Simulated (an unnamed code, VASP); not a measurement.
# RbCl in VASP and in the unnamed code

```
Rb Cl
1.0
     3.98777    0.00000    0.00000
     0.00000    3.98777    0.00000
     0.00000    0.00000    3.98777
Rb Cl
1 1
Cartesian
  0.0000 0.0000 0.0000
  1.9939 1.9939 1.9939
```

Change from the starting cell: volume scaled by 1.04.

Alike in both runs: task electric field gradients; functional PBE-based screened hybrid; k mesh 4 × 4 × 4; occupations fermi-dirac, width 0.1 eV; no spin polarisation.

|  | VASP | unnamed code |
| --- | --- | --- |
| version | VASP 6.6.1 | unnamed code |
| potentials or method | VASP PAW PBE potentials, release 64 (Rb_sv, Cl) | unnamed-code PAW |
| plane-wave cutoff (eV) | 520 | 420 |
| valence electrons in the cell | 16 | 16 |

```tsv
	VASP	unnamed code	unnamed code less VASP
gap on the k mesh at the Fermi level (eV)	5.88	5.88	-0.002
least direct gap on the mesh (eV)	5.99	5.98	-0.003
pressure (GPa)	-0.2	-0.2	-0.01
Vzz of the field gradient on the site that differs most (V/Å²)	0.0	0.0	0.00
```

Caveats: the PAW data sets were made with another functional, which shifts forces and pressure a little (VASP); the PAW data sets come from PBE, with cores solved anew for the run's functional, which leaves a small shift of forces and pressure (unnamed code); the thresholds are loose for stress (unnamed code). A k mesh can miss the band edges.

Time and hardware:

- unnamed code: 14 s of wall time on 2 threads of an Arm Neoverse N1, started by `dft run input.yaml --threads 2 --pin off --max-ram 5120MiB --backend cpu --events-out ev --progress --plain --runs-dir out`.

Each run was timed once on a host shared with other jobs, which can slow it. A time includes anything else that the run computed. The unnamed code was a development build.
